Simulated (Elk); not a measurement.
CaS (Oldhamite) in Elk: the effect of functional

CaS (Oldhamite):

```
Ca S
1.0
     0.00000    2.84300    2.84300
     2.84300    0.00000    2.84300
     2.84300    2.84300    0.00000
Ca S
1 1
Cartesian
  0.0000 0.0000 0.0000
  2.8430 2.8430 2.8430
```

Alike in all runs:

- Program: Elk 11.2.3 (patched build)
- Task: band structure
- Potentials or basis: APW+lo
- rgkmax: 8
- k mesh: 8 × 8 × 8
- Occupations: fermi-dirac, width 0.05 eV
- Spin: no spin polarisation

```tsv
functional	gap on the mesh (eV)
PBEsol	?
LDA	2.14
TB-mBJ	3.32
```

What does the run with functional PBEsol give?

gap on the mesh 2.23 eV.

Caveats: this is a model potential without an energy functional, so only levels have meaning (some runs).

Time and hardware: 3 timed runs behind this (inputs of 2 atoms) needed 6.2 to 28 s of wall time each, on 4 threads of Arm Neoverse V1. The hosts were shared with other jobs, which can slow a run.
